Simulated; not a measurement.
# MnSe (Fm-3m): which electronic and magnetic state is lowest

One table from this session's results is given with a row withheld; the runs are named, their logs left out.

The COD entry's cell or inner coordinates are ideal or old and differ from later refinements, so a difference from it is no clean test against experiment.

Computed with an electronic-structure code (DFT PBE, scalar-relativistic, plane waves, PAW, unless a step's input says otherwise).

## The starting structure

It takes space group Fm-3m (No. 225, cubic). The conventional cell has a = 5.448 Å, b = 5.448 Å, c = 5.448 Å, α = 90.00°, β = 90.00°, γ = 90.00°. Mn (site symmetry m-3m) is surrounded by 6 Se at 2.72 Å. Se (site symmetry m-3m) is surrounded by 6 Mn at 2.72 Å.

Structure file:

```
CELL_PARAMETERS angstrom
0.00000 2.72400 2.72400
2.72400 0.00000 2.72400
2.72400 2.72400 0.00000
ATOMIC_POSITIONS crystal
Mn 0.00000 0.00000 0.00000
Se 0.50000 0.50000 0.50000
```

The cell is the deposited one, not relaxed. At PBE, an earlier run found -1.32 GPa for this cell of 20.213 Å³/atom (10×10×10 mesh), a metal on this mesh, moments in the atoms' spheres Mn 4.29; Se 0.12 μB.

Set-up of the first run:

The input, input.yaml:

```yaml
crystal:
  lattice:
    - [0.0, 2.7239995766, 2.7239995766]
    - [2.7239995766, 0.0, 2.7239995766]
    - [2.7239995766, 2.7239995766, 0.0]
  atoms:
    - { symbol: Mn, position: [0.0, 0.0, 0.0] }
    - { symbol: Se, position: [0.5, 0.5, 0.5] }
basis:
  ecutwfc: 420
  ecutrho_ratio: 4
kpoints:
  mp_grid: { grid: [10, 10, 10] }
hamiltonian:
  xc: pbe
scf:
  occupations: { method: gaussian, width: 0.05 }
output:
  forces: true
  stress: true
  eigenvalues: true
```

On the command line:

```bash
$ dft run input.yaml --threads 4 --pin off --max-ram 9216MiB --backend cpu --events-out ev --progress --plain --runs-dir out
```

Steps of the session up to this table: No spin polarisation; Antiferromagnetic, doubled cell, propagation vector (0, 0, 1/2); Antiferromagnetic, doubled cell, propagation vector (0, 1/2, 1/2); Small parallel starting moments.

One of the session's tables, all rows but one given; the rest of the session is left out.

It belongs to the step «The magnetic starts side by side». 

| start | from the base state (meV/atom) | pressure (GPa) |
| --- | --- | --- |
| ferromagnetic | 0.0 | -1.32 |
| no spin polarisation | 1143.1 | -18.24 |
| antiferromagnetic, doubled cell, propagation vector (0, 0, 1/2) | -61.5 | -1.76 |
| antiferromagnetic, doubled cell, propagation vector (0, 1/2, 1/2) | ? | ? |
| small parallel starting moments | 0.0 | -1.32 |

**Question.** Estimate the row for antiferromagnetic, doubled cell, propagation vector (0, 1/2, 1/2).

**Answer.** from the base state (meV/atom): -13.4; pressure (GPa): -1.31. In the column «from the base state (meV/atom)» it lies between antiferromagnetic, doubled cell, propagation vector (0, 0, 1/2) (-61.5) and ferromagnetic (0.0).

Propagation vectors are in units of the typed cell's reciprocal vectors.

Limits of these values: Only a few orders and starts were tried, so a lower state isn't excluded.

Time and hardware: 5 of the runs behind this (PBE single point; inputs of 2 to 4 atoms) took 1.1 to 9.8 s of wall time each (median 3.6 s), on 4 threads of Intel Xeon Platinum 8259CL (Skylake/Cascade Lake). The hosts were shared, so the times are rough. The program was a development build.
